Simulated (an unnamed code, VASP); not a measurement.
One calculation of TlCl, two programs

```xyz
2
Lattice="3.8340 0.0000 0.0000 0.0000 3.8340 0.0000 0.0000 0.0000 3.8340" Properties=species:S:1:pos:R:3 pbc="T T T"
Tl    0.0000    0.0000    0.0000
Cl    1.9170    1.9170    1.9170
```

Alike in both runs: task single point; functional PBE; k mesh 7 × 7 × 7; occupations gaussian, width 0.016 eV; no spin polarisation.

```csv
,VASP,unnamed code
version,VASP 6.6.1,unnamed code
potentials or method,"VASP PAW PBE potentials, release 64 (Tl_d, Cl)",unnamed-code PAW
plane-wave cutoff (eV),520,420
valence electrons in the cell,20,20
```

```csv
,VASP,unnamed code,unnamed code less VASP
gap on the k mesh at the Fermi level (eV),2.54,2.54,-0.006
least direct gap on the mesh (eV),2.54,2.54,-0.006
pressure (GPa),1.2,1.3,+0.07
```

The functional is the same, so the differences come from potentials, cutoffs and numerics.

Caveats: spin-orbit coupling is left out, which as a rule narrows the gap of such compounds by several tenths of an eV; an odd mesh through Γ misses points on the zone boundary, where band edges often lie (VASP); odd divisions of the mesh miss points on the zone boundary, where band edges often lie, so the gap on the mesh can be too wide (unnamed code).

Run times:

|  | VASP | unnamed code |
| --- | --- | --- |
| wall time | not given | 1.7 s |
| run on | 1 core | 2 threads |
| processor | Intel Xeon Platinum 8259CL (Skylake/Cascade Lake) | Intel Xeon at 2.5 GHz (Skylake/Cascade Lake) |
| launch command | `mpirun -np 1 vasp_std > vasp.out` | `dft run input.yaml --threads 2 --pin off --max-ram 5632MiB --backend cpu --events-out ev --progress --plain --runs-dir out` |

Each run was timed once on a shared host, so it is rough. A run may also have computed things that aren't shown. The unnamed code was a development build.
